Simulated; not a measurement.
# ZnIn2S4: lattice vibrations and screening, part 2 of 4

The task, for ZnIn2S4: find the equilibrium cell, tighten the relaxation for response calculations and compute the phonons at Γ and, if it has a gap, its response to an electric field.

DFT PBEsol, scalar-relativistic, plane waves, PAW.

## (4) The relaxation

Input file input.yaml:

```yaml
crystal:
  lattice:
    - [1.9360046371, 1.1177527984, 12.1389065081]
    - [-1.9360046371, 1.1177527984, 12.1389065081]
    - [0.0, -2.2355055968, 12.1389065081]
  atoms:
    - { symbol: Zn, position: [0.3910375266, 0.3910375266, 0.3910375266] }
    - { symbol: In, position: [0.1618867318, 0.1618867318, 0.1618867318] }
    - { symbol: In, position: [0.9371165959, 0.9371165959, 0.9371165959] }
    - { symbol: S, position: [0.4608176054, 0.4608176054, 0.4608176054] }
    - { symbol: S, position: [0.2998081425, 0.2998081425, 0.2998081425] }
    - { symbol: S, position: [0.8699541517, 0.8699541517, 0.8699541517] }
    - { symbol: S, position: [0.043379246, 0.043379246, 0.043379246] }
basis:
  ecutwfc: 420
kpoints:
  mp_grid: { grid: [12, 12, 12] }
hamiltonian:
  xc: pbesol
scf:
  occupations: { method: gaussian, width: 0.01 }
output:
  forces: true
  stress: true
  eigenvalues: true
  write_density: true
  write_potential: true
  elf: true
  volumetric_format: npy
relax:
  adjacent_minimum: "off"
  f_tol: 0.005
  max_steps: 80
  cell: { stress_tol: 0.05 }
```

Command:

```console
dft run input.yaml --threads 2 --pin off --max-ram 7168MiB --backend cpu --events-out ev --progress --plain --runs-dir out
```

The log of the run:

```text
Warning: RAYON_NUM_THREADS=2 ignored (pool sized by the plan → 2); use --threads N
basis.fft_grid_basis auto: the FFT boxes are laid along the combinations [[1, -1, 0], [0, 1, 0], [0, -1, 1]] of the cell's own vectors, 3.872, 12.343 and 3.872 Å long. The dense box has 27×90×27 points. Along the cell's own vectors, as sized, it would have 90×90×90, 11.11 times as many. Of the 6 symmetry operations that the crystal satisfies within crystal.symmetry.tolerance (time reversal apart; of a slab, those that keep its plane) the dense box along the cell's own vectors carries 6, and the one as laid loses 4 of those. basis.fft_grid_basis: typed keeps the cell's own vectors: state it where this run's energies or levels are differenced outside the engine with another run's, or held beside a run that keeps those vectors. Those combinations have planes normal to reciprocal vector 3, as the cell's own vectors have. Each planar average written beside output.write_density, output.write_potential has a row for each plane of the box: 27. The volumetric files lie along those combinations, not along the cell's own vectors: a cube or XSF file states them, and fields.json those of NumPy files.
[... 8 set-up lines as earlier in the session ...]
Crystal: 7 atoms, lattice volume = 157.610 Å³
Basis set: ecut = 420 eV, 3113 PW (Γ), FFT grids on a1−a2, a2, −a2+a3, exchange–correlation on 54×180×54 points (8 copies of the dense FFT grid, shifted against one another)
Bands: 38, of which v1, the nominal top of the filled ones, is band 31 counted from 1 (30 counted from 0)
[... 2 set-up lines as earlier in the session ...]
k-points: 189 of 1728 (time reversal used)
[... 13 set-up lines as earlier in the session ...]
SCF iter   1: F=—  HF=-17875.441976 eV  |F-HF|=—  |Δ(HF+E_count)|=         —  Δρ=5.06e-3  dr2=5.92e-2  ethr=1.77e-3  ⟨swp⟩=7.1  Hψ=31012  notcnv=0
preconditioner: auto → Resta (q_TF=auto, 2.335 Å⁻¹)  ε∞=4.6  [insulator: Δε(μ)=0.392 eV  Ē_g=12.247 eV  σ=0.010 eV  W_gap=1.00  n_scr=44 (ndim 8)  ℏωp=23.3 eV  f_vac=0.029  D(μ)=0.00/eV (n_scr^D=0)  ε∞_Penn≈4.6]
SCF iter   2: F=—  HF=-17875.426803 eV  |F-HF|=—  |Δ(HF+E_count)|=   1.52e-2  Δρ=2.02e-3  dr2=1.09e-2  ethr=9.55e-5  ⟨swp⟩=2.8  Hψ=14154  notcnv=0  defer=406
SCF iter   3: F=—  HF=-17875.424100 eV  |F-HF|=—  |Δ(HF+E_count)|=   2.70e-3  Δρ=8.27e-4  dr2=8.64e-4  ethr=1.76e-5  ⟨swp⟩=2.4  Hψ=11214  notcnv=0  defer=406
SCF iter   4: F=—  HF=-17875.423966 eV  |F-HF|=—  |Δ(HF+E_count)|=   1.35e-4  Δρ=3.91e-4  dr2=2.43e-4  ethr=1.39e-6  ⟨swp⟩=2.0  Hψ=10760  notcnv=0  defer=406
SCF iter   5: F=—  HF=-17875.423941 eV  |F-HF|=—  |Δ(HF+E_count)|=   2.43e-5  Δρ=1.25e-4  dr2=3.68e-5  ethr=3.92e-7  ⟨swp⟩=2.0  Hψ=9799  notcnv=0  defer=406
SCF iter   6: F=—  HF=-17875.423956 eV  |F-HF|=—  |Δ(HF+E_count)|=   1.50e-5  Δρ=3.75e-5  dr2=3.26e-6  ethr=5.94e-8  ⟨swp⟩=2.0  Hψ=10325  notcnv=0  defer=406
SCF iter   7: F=—  HF=-17875.423960 eV  |F-HF|=—  |Δ(HF+E_count)|=   3.70e-6  Δρ=9.63e-6  dr2=2.34e-7  ethr=5.26e-9  ⟨swp⟩=2.0  Hψ=10216  notcnv=0  defer=406
SCF iter   8: F=-17875.423960 eV  HF=-17875.423960 eV  |F-HF|=1.67e-8  |Δ(HF+E_count)|=   3.14e-7  Δρ=3.08e-6  dr2=2.78e-8  ethr=1.61e-10  ⟨swp⟩=14.1  Hψ=53708  notcnv=0
SCF 1 converged in 8 iterations: F = -17875.423960 eV  dr2 = 2.78e-8
relax step   1: F+E_penalty+E_count = -17875.42396031 eV  Δ(F+E_penalty+E_count) = +0.000e0 eV  max|allowed force component| = 3.820e-2 eV/Å  Δτ_max = 0.0000 Å  P = -0.009 GPa  Ω = 157.610 Å³  (8 SCF iters, dr2 threshold 1.00e-7 eV, accepted)
Crystal: 7 atoms, lattice volume = 157.790 Å³
Basis set: ecut = 420 eV, 3101 PW (Γ), FFT grids on a1−a2, a2, −a2+a3, exchange–correlation on 54×180×54 points (8 copies of the dense FFT grid, shifted against one another)
[... 2 set-up lines as earlier in the session ...]
iter 1 solved again at ethr=5.79e-7 eV; its pass at ethr=3.10e-3 eV (dr2=3.59e-4 eV) is discarded
SCF iter   1: F=—  HF=-17875.424353 eV  |F-HF|=—  |Δ(HF+E_count)|=         —  Δρ=5.01e-4  dr2=3.60e-4  ethr=5.79e-7  ⟨swp⟩=3.0  Hψ=38707  notcnv=0
preconditioner: auto → Resta (q_TF=auto, 2.335 Å⁻¹)  ε∞=4.6  [insulator: Δε(μ)=0.268 eV  Ē_g=12.248 eV  σ=0.010 eV  W_gap=1.00  n_scr=44 (ndim 8)  ℏωp=23.3 eV  f_vac=0.027  D(μ)=0.00/eV (n_scr^D=0)  ε∞_Penn≈4.6]
SCF iter   2: F=—  HF=-17875.424273 eV  |F-HF|=—  |Δ(HF+E_count)|=   8.01e-5  Δρ=2.31e-4  dr2=5.22e-5  ethr=5.79e-7  ⟨swp⟩=2.2  Hψ=12782  notcnv=0
SCF iter   3: F=—  HF=-17875.424267 eV  |F-HF|=—  |Δ(HF+E_count)|=   6.20e-6  Δρ=5.52e-5  dr2=4.39e-6  ethr=8.42e-8  ⟨swp⟩=2.0  Hψ=10223  notcnv=0
SCF iter   4: F=—  HF=-17875.424267 eV  |F-HF|=—  |Δ(HF+E_count)|=   2.44e-7  Δρ=1.83e-5  dr2=8.40e-7  ethr=7.09e-9  ⟨swp⟩=2.0  Hψ=10126  notcnv=0
SCF iter   5: F=—  HF=-17875.424267 eV  |F-HF|=—  |Δ(HF+E_count)|=   1.03e-8  Δρ=1.36e-5  dr2=2.11e-7  ethr=1.36e-9  ⟨swp⟩=2.0  Hψ=10299  notcnv=0
SCF iter   6: F=-17875.424267 eV  HF=-17875.424267 eV  |F-HF|=8.75e-9  |Δ(HF+E_count)|=   7.89e-8  Δρ=3.83e-6  dr2=2.58e-8  ethr=1.47e-10  ⟨swp⟩=8.3  Hψ=44448  notcnv=0
SCF 2 converged in 6 iterations: F = -17875.424267 eV  dr2 = 2.58e-8
relax step   2: F+E_penalty+E_count = -17875.42426715 eV  Δ(F+E_penalty+E_count) = -3.068e-4 eV  max|allowed force component| = 2.125e-2 eV/Å  Δτ_max = 0.0092 Å  P = -0.046 GPa  Ω = 157.790 Å³  energy of the carried Pulay correction = -4.292e-5 eV  (6 SCF iters, dr2 threshold 9.12e-8 eV, accepted)
Crystal: 7 atoms, lattice volume = 157.595 Å³
iter 1 solved again at ethr=5.39e-8 eV; its pass at ethr=3.10e-3 eV (dr2=3.34e-5 eV) is discarded
SCF iter   1: F=—  HF=-17875.424417 eV  |F-HF|=—  |Δ(HF+E_count)|=         —  Δρ=1.57e-4  dr2=3.27e-5  ethr=5.39e-8  ⟨swp⟩=3.0  Hψ=36147  notcnv=0
preconditioner: auto → Resta (q_TF=auto, 2.335 Å⁻¹)  ε∞=4.6  [insulator: Δε(μ)=0.263 eV  Ē_g=12.250 eV  σ=0.010 eV  W_gap=1.00  n_scr=44 (ndim 8)  ℏωp=23.3 eV  f_vac=0.026  D(μ)=0.00/eV (n_scr^D=0)  ε∞_Penn≈4.6]
SCF iter   2: F=—  HF=-17875.424415 eV  |F-HF|=—  |Δ(HF+E_count)|=   1.53e-6  Δρ=7.99e-5  dr2=8.75e-6  ethr=5.28e-8  ⟨swp⟩=2.5  Hψ=13074  notcnv=0
SCF iter   3: F=—  HF=-17875.424411 eV  |F-HF|=—  |Δ(HF+E_count)|=   4.26e-6  Δρ=2.62e-5  dr2=9.28e-7  ethr=1.41e-8  ⟨swp⟩=2.0  Hψ=10665  notcnv=0
SCF iter   4: F=—  HF=-17875.424411 eV  |F-HF|=—  |Δ(HF+E_count)|=   2.50e-7  Δρ=1.38e-5  dr2=2.31e-7  ethr=1.50e-9  ⟨swp⟩=2.0  Hψ=10336  notcnv=0
SCF iter   5: F=—  HF=-17875.424411 eV  |F-HF|=—  |Δ(HF+E_count)|=   3.70e-8  Δρ=3.86e-6  dr2=3.58e-8  ethr=3.72e-10  ⟨swp⟩=2.0  Hψ=9969  notcnv=0
SCF iter   6: F=-17875.424411 eV  HF=-17875.424411 eV  |F-HF|=3.11e-9  |Δ(HF+E_count)|=   2.03e-8  Δρ=1.27e-6  dr2=4.64e-9  ethr=4.55e-11  ⟨swp⟩=7.3  Hψ=40652  notcnv=0
SCF 3 converged in 6 iterations: F = -17875.424411 eV  dr2 = 4.64e-9
relax step   3: F+E_penalty+E_count = -17875.42441090 eV  Δ(F+E_penalty+E_count) = -1.437e-4 eV  max|allowed force component| = 1.357e-2 eV/Å  Δτ_max = 0.0054 Å  P = -0.004 GPa  Ω = 157.595 Å³  energy of the carried Pulay correction = +3.412e-6 eV  (6 SCF iters, dr2 threshold 2.82e-8 eV, accepted)
[... 9 lines left out ...]
relax step   4: F+E_penalty+E_count = -17875.42442334 eV  Δ(F+E_penalty+E_count) = -1.244e-5 eV  max|allowed force component| = 1.198e-2 eV/Å  Δτ_max = 0.0045 Å  P = +0.013 GPa  Ω = 157.631 Å³  energy of the carried Pulay correction = -5.015e-6 eV  (6 SCF iters, dr2 threshold 1.15e-8 eV, accepted)
[... 9 lines left out ...]
relax step   5: F+E_penalty+E_count = -17875.42444632 eV  Δ(F+E_penalty+E_count) = -2.297e-5 eV  max|allowed force component| = 6.314e-3 eV/Å  Δτ_max = 0.0015 Å  P = +0.007 GPa  Ω = 157.602 Å³  energy of the carried Pulay correction = +1.836e-6 eV  (5 SCF iters, dr2 threshold 8.97e-9 eV, accepted)
[... 11 lines left out ...]
relax step   6: F+E_penalty+E_count = -17875.42444964 eV  Δ(F+E_penalty+E_count) = -3.319e-6 eV  max|allowed force component| = 1.745e-2 eV/Å  Δτ_max = 0.0024 Å  P = +0.006 GPa  Ω = 157.571 Å³  energy of the carried Pulay correction = +9.314e-6 eV  (7 SCF iters, dr2 threshold 2.49e-9 eV, rejected (line search))
[... 12 lines left out ...]
relax step   7: F+E_penalty+E_count = -17875.42446156 eV  Δ(F+E_penalty+E_count) = -1.524e-5 eV  max|allowed force component| = 1.914e-3 eV/Å  Δτ_max = 0.0011 Å  P = +0.004 GPa  Ω = 157.578 Å³  energy of the carried Pulay correction = +7.428e-6 eV  (8 SCF iters, accepted)
[... 1 set-up line as earlier in the session ...]
iter 1 solved again at ethr=9.79e-8 eV; its pass at ethr=3.10e-3 eV (dr2=6.07e-5 eV) is discarded
SCF iter   1: F=—  HF=-17875.424426 eV  |F-HF|=—  |Δ(HF+E_count)|=         —  Δρ=3.75e-5  dr2=4.75e-8  ethr=9.79e-8  ⟨swp⟩=3.1  Hψ=52949  notcnv=0
preconditioner: auto → Resta (q_TF=auto, 2.335 Å⁻¹)  ε∞=4.6  [insulator: Δε(μ)=0.257 eV  Ē_g=12.249 eV  σ=0.010 eV  W_gap=1.00  n_scr=44 (ndim 8)  ℏωp=23.3 eV  f_vac=0.026  D(μ)=0.00/eV (n_scr^D=0)  ε∞_Penn≈4.6]
SCF iter   2: F=—  HF=-17875.424448 eV  |F-HF|=—  |Δ(HF+E_count)|=   2.19e-5  Δρ=1.89e-5  dr2=1.22e-8  ethr=7.66e-11  ⟨swp⟩=2.2  Hψ=13080  notcnv=0
SCF iter   3: F=—  HF=-17875.424454 eV  |F-HF|=—  |Δ(HF+E_count)|=   6.40e-6  Δρ=6.49e-7  dr2=2.95e-10  ethr=1.97e-11  ⟨swp⟩=2.0  Hψ=9311  notcnv=0
SCF iter   4: F=-17875.424454 eV  HF=-17875.424454 eV  |F-HF|=2.55e-11  |Δ(HF+E_count)|=   1.83e-9  Δρ=1.82e-7  dr2=3.71e-11  ethr=1.00e-12  ⟨swp⟩=6.0  Hψ=34957  notcnv=0
SCF 8 converged in 4 iterations: F = -17875.424454 eV  dr2 = 3.71e-11
relax step   8: F+E_penalty+E_count = -17875.42445399 eV  Δ(F+E_penalty+E_count) = +7.568e-6 eV  max|allowed force component| = 1.922e-3 eV/Å  Δτ_max = 0.0000 Å  P = +0.004 GPa  Ω = 157.578 Å³  stress off target by 8.11e-3 GPa  SCF on the basis re-selected at this cell (its energy is not comparable with the rows above)  (4 SCF iters)
basis re-selected at this cell: Δ(F+E_penalty+E_count) = +7.568e-6 eV, ΔP = +0.000 GPa vs the last step (what re-selecting the basis moved, of the pressure what is left beyond the Pulay correction that the steps carried, after the strain that the cell walked since its last selection, with what the two solves' SCF thresholds leave and, on support functions, any second-order correction that the steps lacked; it is no measure of the basis error at this ecutwfc). This SCF's stress stands 8.11e-3 GPa from its target on what of the cell is left free (relax.cell.stress_tol is 5.00e-2 GPa) and its largest allowed force component is 1.92e-3 eV/Å (relax.f_tol is 5.00e-3 eV/Å): within both
SCF converged after 4 iterations
Free energy (F): -17875.424454 eV
Harris-Foulkes:  -17875.424454 eV  (|F-HF|=2.55e-11)
Internal energy: -17875.424454 eV  (E = F + TS)
E sigma→0 (E₀):  -17875.424454 eV
Fermi energy:    6.903004 eV
--- Per-component energies (eV) ---
  E_band       = -115.523653
  E_kinetic    = 1044.582106
  E_local      = -5165.859002  (includes V_loc(G=0)·N_el)
  E_nonlocal   = 1470.343754
  E_hartree    = 2081.906601
  E_xc         = -944.791809
  E_vxc        = -599.042913  (∫ρ·V_xc dr)
  E_paw        = -12300.825114  (= ΣΔE_a)
  E_vpaw       = -1029.360691  (= ΣTr[D̂ρ^β])
  E_aug_tail   = -0.000302  (compensation charges beyond the density's cutoff)
  E_ewald      = -4062.297645
  E_core_change = 1.516957  (= ΣΔE_core)
  E_smearing   = -0.000000  (= −TS)
  E_closure    = 0.000000  (closes the sum)
  Σ components = -17875.424454   (vs F -17875.424454, Δ=0.00e0)
--- Forces (eV/Å), atoms counted from 1 ---
  atom   1  Zn     0.00000000     0.00000000     0.00151709
  atom   2  In     0.00000000    -0.00000000     0.00029219
  atom   3  In     0.00000000    -0.00000000    -0.00192181
  atom   4  S      0.00000000     0.00000000    -0.00145081
  atom   5  S      0.00000000     0.00000000     0.00112610
  atom   6  S      0.00000000    -0.00000000     0.00105714
  atom   7  S      0.00000000    -0.00000000    -0.00061969
  max |Σ_I F_I| component: 2.04e-7 eV/Å
--- Stress (GPa, compression-positive) ---
        0.008115       0.000000       0.000000
        0.000000       0.008115       0.000000
        0.000000      -0.000000      -0.003977
  P = ⅓ Tr σ = 0.0041 GPa (0.041 kbar)
--- Band table (eV; the first three rows and the last of 189) ---
  k-point 0: bands = ["-8.7074", "-8.4845", "-8.4845", "-8.3034", "-8.3034", "-7.9448", "-7.9448", "-7.9397", "-7.7841", "-7.7841", "-7.5060", "-6.8895", "-5.9314", "-5.1836", "0.1560", "0.6315", "0.6315", "0.8757", "1.1035", "1.1035", "2.6873", "3.6214", "4.3558", "4.3558", "4.9812", "4.9812", "5.2892", "5.2892", "6.1885", "6.7738", "6.7738", "7.0307", "8.5660", "9.3503", "10.0788", "11.1446", "11.1446", "11.2135"]
  k-point 1: bands = ["-8.7157", "-8.5073", "-8.4779", "-8.3099", "-8.3028", "-7.9893", "-7.9387", "-7.9127", "-7.7914", "-7.7833", "-7.4183", "-6.8346", "-5.8621", "-5.1437", "0.1860", "0.6316", "0.6468", "0.8851", "1.0950", "1.1031", "2.6118", "3.6039", "4.0101", "4.2641", "4.5896", "4.8083", "5.0830", "5.3524", "6.2084", "6.3258", "6.6721", "7.4620", "8.7799", "9.6847", "10.3281", "10.7955", "11.2701", "11.3746"]
  k-point 2: bands = ["-8.7505", "-8.5439", "-8.4606", "-8.3226", "-8.3002", "-8.0783", "-7.9236", "-7.8725", "-7.8031", "-7.7795", "-7.1880", "-6.6723", "-5.6795", "-5.0338", "0.2505", "0.6385", "0.6892", "0.9085", "1.0723", "1.1029", "2.3099", "3.1504", "3.5850", "4.0294", "4.0883", "4.4844", "4.5743", "5.3892", "5.5001", "6.2933", "6.4126", "8.0278", "8.9361", "10.0286", "10.5140", "10.9694", "11.4908", "11.5682"]
  k-point 188: bands = ["-8.7075", "-8.4845", "-8.4845", "-8.3034", "-8.3034", "-7.9448", "-7.9448", "-7.9392", "-7.7841", "-7.7841", "-7.4973", "-6.9199", "-5.8709", "-5.2279", "0.1163", "0.6315", "0.6315", "1.1035", "1.1035", "1.1409", "2.0902", "4.3536", "4.3536", "4.4132", "4.9914", "4.9914", "5.2805", "5.2805", "5.3606", "6.7742", "6.7742", "7.7265", "8.3442", "9.4003", "9.8901", "11.1674", "11.1674", "11.2679"]
--- Relaxed structure (7 steps of the walk, 6 accepted, 1 SCFs on fresh bases) ---
  F+E_penalty+E_count = -17875.42445399 eV   max|allowed force component| = 1.922e-3 eV/Å   (the final SCF, on the basis selected at the relaxed cell)
  cell:  # Å, volume = 157.5784 Å³
    - [1.9335128139156732, 1.1163141435958042, 12.167800716593522]
    - [-1.9335128139156732, 1.1163141435958042, 12.167800716593522]
    - [5.975806512190977e-19, -2.2326282871916083, 12.167800716593522]
  atoms:
    - { symbol: Zn, position: [0.39138737984101496, 0.39138737984101496, 0.39138737984101496] }
    - { symbol: In, position: [0.16186366474731043, 0.16186366474731043, 0.16186366474731043] }
    - { symbol: In, position: [0.9369589609884594, 0.9369589609884594, 0.9369589609884594] }
    - { symbol: S, position: [0.4607356976423977, 0.4607356976423977, 0.4607356976423977] }
    - { symbol: S, position: [0.29973769898736285, 0.29973769898736285, 0.29973769898736285] }
    - { symbol: S, position: [0.869944811920262, 0.869944811920262, 0.869944811920262] }
    - { symbol: S, position: [0.0433717857731922, 0.0433717857731922, 0.0433717857731922] }
```

Run time: 7.5 min. Hardware: 2 threads of Arm Neoverse V2, shared host; peak memory 1.1 GiB.

Relaxation path:

| step | E - E(step 1) (eV/cell) | largest force component (eV/Å) | pressure (GPa) | volume (Å³) |
| --- | --- | --- | --- | --- |
| 1 | 0.0000 | 0.0382 | -0.01 | 157.61 |
| 2 | -0.0003 | 0.0212 | -0.05 | 157.79 |
| 3 | -0.0005 | 0.0136 | 0.00 | 157.60 |
| 4 | -0.0005 | 0.0120 | 0.01 | 157.63 |
| 5 | -0.0005 | 0.0063 | 0.01 | 157.60 |
| 6 | -0.0005 | 0.0175 | 0.01 | 157.57 |
| 7 | -0.0005 | 0.0019 | 0.00 | 157.58 |
| 8 | -0.0005 | 0.0019 | 0.00 | 157.58 |

Step 1 is the start. Step 8 repeats the geometry before it on a plane-wave basis chosen anew for that cell, so its energy need not be comparable with the rows above. Step 6 was tried and not accepted.

Lengths and angles in the start's conventional setting:

|  | before | after | change |
| --- | --- | --- | --- |
| a (Å) | 3.872 | 3.867 | -0.1 % |
| b (Å) | 3.872 | 3.867 | -0.1 % |
| c (Å) | 36.417 | 36.503 | +0.2 % |
| volume (Å³/atom) | 22.52 | 22.51 | 0.0 % |
| shortest distance (Å) | 2.296 | 2.296 | 0.0 % |
| space group (0.01 Å) | R3m | R3m | same |

Forces and stress were held to the start's 6 operations: a distortion of lower symmetry was not tested.

Axes a, b and c in the maps are those of this run's conventional cell (a, b, c = 3.867, 3.867, 36.503 Å).

Density in a lattice plane of the grid's cell (edges 3.87 and 36.50 Å, at 0.000 of the third edge), which holds Zn and In and S.

Ten even steps from '0' (0.01 e/Å³) to '9' (17.78 e/Å³):
```
300000
000000
000000
000000
000000
000000
000000
000000
000000
000000
000000
900000
000000
000000
000000
000000
300000
000000
000000
000000
```
Columns run along the first of these edges and rows up along the second, over one cell in 6 and 20 even steps from the bottom left corner. Atoms in the plane (fractional): Zn at (0.00, 0.39), In at (0.00, 0.16), In at (0.00, 0.94), S at (0.00, 0.46), S at (0.00, 0.30), S at (0.00, 0.87), S at (0.00, 0.04).

ELF in the same plane.

Values, 12 rows by 6 columns:
```
0.19 0.23 0.16 0.07 0.16 0.23
0.35 0.21 0.15 0.17 0.15 0.21
0.01 0.03 0.11 0.15 0.11 0.03
0.00 0.01 0.04 0.07 0.05 0.01
0.02 0.06 0.16 0.18 0.16 0.06
0.33 0.21 0.15 0.17 0.15 0.21
0.16 0.15 0.11 0.12 0.11 0.15
0.77 0.44 0.05 0.05 0.05 0.44
0.15 0.12 0.16 0.20 0.16 0.12
0.00 0.17 0.15 0.09 0.15 0.17
0.50 0.32 0.11 0.11 0.11 0.32
0.41 0.15 0.05 0.11 0.05 0.15
```
Columns run along the first of these edges and rows up along the second, over one cell in 6 and 12 even steps from the bottom left corner. Atoms in the plane (fractional): Zn at (0.00, 0.39), In at (0.00, 0.16), In at (0.00, 0.94), S at (0.00, 0.46), S at (0.00, 0.30), S at (0.00, 0.87), S at (0.00, 0.04).

Both are smooth fields of the valence electrons: close to the nuclei they are not physical.

The highest ELF values outside the cores: 0.94 beside S, off the lines to its neighbours, 0.8 Å from S; 0.90 in the shell around S, 0.7 Å from S; 0.89 on the S–In line, 0.8 Å from S.

## (5) Changing settings: ecutwfc 500 eV

Input file input.yaml:

```yaml
crystal:
  lattice:
    - [1.9335128139, 1.1163141436, 12.1678007166]
    - [-1.9335128139, 1.1163141436, 12.1678007166]
    - [0.0, -2.2326282872, 12.1678007166]
  atoms:
    - { symbol: Zn, position: [0.3913873798, 0.3913873798, 0.3913873798] }
    - { symbol: In, position: [0.1618636647, 0.1618636647, 0.1618636647] }
    - { symbol: In, position: [0.936958961, 0.936958961, 0.936958961] }
    - { symbol: S, position: [0.4607356976, 0.4607356976, 0.4607356976] }
    - { symbol: S, position: [0.299737699, 0.299737699, 0.299737699] }
    - { symbol: S, position: [0.8699448119, 0.8699448119, 0.8699448119] }
    - { symbol: S, position: [0.0433717858, 0.0433717858, 0.0433717858] }
basis:
  ecutwfc: "500 eV"
kpoints:
  mp_grid: { grid: [12, 12, 12] }
hamiltonian:
  xc: pbesol
scf:
  occupations: { method: gaussian, width: 0.01 }
output:
  forces: true
  eigenvalues: true
  stress: true
```

Command:

```console
dft run input.yaml --threads 2 --pin off --max-ram 7168MiB --backend cpu --events-out ev --progress --plain --runs-dir out
```

The log of the run, cut to the lines that bear on the results:

```text
Warning: RAYON_NUM_THREADS=2 ignored (pool sized by the plan → 2); use --threads N
[...]
[... 5 set-up lines as earlier in the session ...]
[...]
Crystal: 7 atoms, lattice volume = 157.578 Å³
[...]
  atom   4  S      0.00000000     0.00000000    -0.00099418
  atom   5  S     -0.00000000     0.00000000     0.00029202
  atom   6  S      0.00000000    -0.00000000     0.00080335
  atom   7  S      0.00000000    -0.00000000    -0.00035807
[...]
--- Stress (GPa, compression-positive) ---
        0.000422       0.000000       0.000000
        0.000000       0.000422      -0.000000
        0.000000      -0.000000      -0.011532
  P = ⅓ Tr σ = -0.0036 GPa (-0.036 kbar)
--- Band table (eV; the first three rows and the last of 189) ---
[...]
```

It took 55 s on 2 threads of Arm Neoverse V2, shared host; peak memory 1.2 GiB.

| run | ending | energy change | pressure (GPa) | gap (eV) | force (eV/Å) | cycles | time |
| --- | --- | --- | --- | --- | --- | --- | --- |
| step 4 | converged | 0 | 0.0 | 0.26 | 0.00 | - | 7.5 min |
| variant | converged | -0.9 meV/atom | 0.0 | 0.26 | 0.00 | 8 | 55 s |

Changing the cutoff moves the energy by -0.9 meV/atom. More plane waves (500 against 420 eV) lower the energy, so the reference carries about that much basis error.

(Continued in part 3 of 4.)
